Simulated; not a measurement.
The system is CaCl2.

```xyz
6
Lattice="6.4052 0.0000 0.0000 0.0000 6.4052 0.0000 0.0000 0.0000 4.1843" Properties=species:S:1:pos:R:3 pbc="T T T"
Ca    0.0000    0.0000    0.0000
Ca    3.2026    3.2026    2.0922
Cl    1.2605    5.1447    2.0922
Cl    1.9421    1.9421    0.0000
Cl    5.1447    1.2605    2.0922
Cl    4.4631    4.4631    0.0000
```

The cell comes from a database or a generator and needn't be the stable form of this composition.

| Property | Result |
| --- | --- |
| Program | unnamed code |
| Task | relaxation of cell and atoms |
| Functional | PBEsol |
| Dispersion | D4 |
| Potentials or basis | built-in PAW |
| Cutoff | 420 eV (not typed: the program's choice for these potentials) |
| k mesh | 3 × 3 × 5 |
| Occupations | fermi-dirac, width 0.05 eV |
| Spin | no spin polarisation |

At the start: volume 28.61 Å³/atom.

Question: Where does the relaxation end?

Answer: It ends after 4 steps and the volume is 27.22 Å³/atom (-4.9 %); space group P4_2/mnm (No. 136, to 0.05 Å).

Step by step:
| step | energy change (eV) | largest force (eV/Å) | volume (Å³) |
| --- | --- | --- | --- |
| 1 | 0.0000 | 0.0512 | 171.67 |
| 2 | -0.0457 | 0.0358 | 162.84 |
| 3 | -0.0463 | 0.0070 | 163.33 |
| 4 | -0.0462 | 0.0070 | 163.33 |

Final structure:
```yaml
crystal:
  lattice:
    - [6.30031, 0.00000, 0.00000]
    - [0.00000, 6.30031, 0.00000]
    - [0.00000, 0.00000, 4.11485]
  atoms:
    - { symbol: Ca, position: [0.00000, 0.00000, 0.00000] }
    - { symbol: Ca, position: [0.50000, 0.50000, 0.50000] }
    - { symbol: Cl, position: [0.19707, 0.80293, 0.50000] }
    - { symbol: Cl, position: [0.30293, 0.30293, 0.00000] }
    - { symbol: Cl, position: [0.80293, 0.19707, 0.50000] }
    - { symbol: Cl, position: [0.69707, 0.69707, 0.00000] }
```

Caveat: the plane-wave basis is chosen anew once the cell has moved, so the energies of steps on either side of that aren't comparable; the PAW data sets come from PBE, with cores solved anew for the run's functional, which leaves a small shift of forces and pressure.

Timing: the PBEsol+D4 cell relaxation behind this (6 atoms in its input) took 5.7 s (wall time) on 2 threads of Arm Neoverse V2, with a peak memory of 0.41 GiB. The command was `dft run input.yaml --threads 2 --pin off --max-ram 5632MiB --backend cpu --events-out ev --progress --plain --runs-dir out`. The host was shared, so the time is rough. The program was a development build.
